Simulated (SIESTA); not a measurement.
InRh under changes of volume

One of the cells (16.323 Å³/atom); the others are scaled copies at fixed shape and fractional positions:

```
In Rh
1.0
     3.19600    0.00000    0.00000
     0.00000    3.19600    0.00000
     0.00000    0.00000    3.19600
In Rh
1 1
Direct
  0.50000 0.50000 0.50000
  0.00000 0.00000 0.00000
```

| Quantity | Value |
| --- | --- |
| Program | SIESTA 5.4.2 |
| Functional | LDA |
| Potentials or basis | PseudoDojo 0.4 standard (LDA files) |
| Basis | DZP (energy shift 0.003 Ry; two zetas on semicore shells) |
| Grid cutoff | 800 Ry |
| Energy shift | 0.003 Ry |
| k mesh | 8 × 8 × 8 |
| Occupations | fermi-dirac, width 0.05 eV |
| Spin | no spin polarisation |

```tsv
volume (Å³/atom)	energy over the lowest point (meV/atom)	pressure (GPa)
15.343	12.35	7.6
15.670	1.86	2.9
15.996	0.00	-1.0
16.323	6.03	-4.6
16.649	18.76	-7.7
16.976	?	?
17.302	61.86	-13.0
```

What does the run at 16.976 Å³/atom give?

Energy over the lowest point 37.61 meV/atom; pressure -10.6 GPa.

Worked out: A Birch-Murnaghan fit of order 3 (a polynomial in V^(-2/3)) to the other rows has its minimum at 15.90 Å³/atom with B0 = V·E''(V) = 191 GPa and B' = 4.9. It gives 37.66 meV/atom at 16.976 Å³/atom, against the run's 37.61, and -dE/dV = -10.6 GPa, against -10.6.

Energies are extrapolated to zero smearing.

Caveats: the basis of atomic orbitals isn't converged, which shifts pressures, moduli and gaps.

Timing: 7 timed runs behind this (LDA single point; inputs of 2 atoms) needed 2.2 to 2.9 min of wall time each (median 2.6 min), on one thread of Arm Neoverse V1. Launch command of the longest: `siesta < InRh.fdf > InRh.out 2>&1`. The hosts were shared, so the times are rough.
